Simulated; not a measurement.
**Spin–orbit splittings in ThS**

```yaml
crystal:
  lattice:
    - [0.00000, 2.84100, 2.84100]
    - [2.84100, 0.00000, 2.84100]
    - [2.84100, 2.84100, 0.00000]
  atoms:
    - { symbol: Th, position: [0.00000, 0.00000, 0.00000] }
    - { symbol: S, position: [0.50000, 0.50000, 0.50000] }
```

Atoms are numbered in the order listed.

The cell is COD entry 9008744, as deposited and not checked against the literature; nothing was relaxed.

Levels of theory: DFT, PBE, all-electron LAPW, scalar-relativistic; DFT, PBE, all-electron LAPW, Dirac equation with spin-orbit coupling.

Sampling and basis: a Γ-centred 7×7×7 k mesh, Fermi–Dirac smearing of 0.03 eV, basis error target 1 meV/atom, no spin polarisation.

Levels between -8 and 0 eV, each run counted from its own valence-band top where it has a gap, else its Fermi level. Scalar levels are listed once for both spins; with the coupling every spinor state is counted. Levels near the edges of the range can cross them.

(1) At Γ (0.000, 0.000, 0.000) the scalar-relativistic levels are -4.25 (×3), -0.63 (×3). What are they with spin–orbit coupling?

(2) At W (0.500, 0.250, 0.750) the scalar-relativistic levels are -5.89, -4.22 (×2), -0.51 (×2). What are they with spin–orbit coupling?

## Answers

(1) -4.48 (×2), -4.15 (×4), -0.75 (×4), -0.47 (×2).

(2) -5.90 (×2), -4.69 (×2), -3.80 (×2), -0.53 (×2), -0.48 (×2).

Cost: of two timed runs behind this (inputs of 2 atoms), the shorter needed 6 s of wall time and the longer 75 s, on one thread (processor not recorded). The program was a development build.
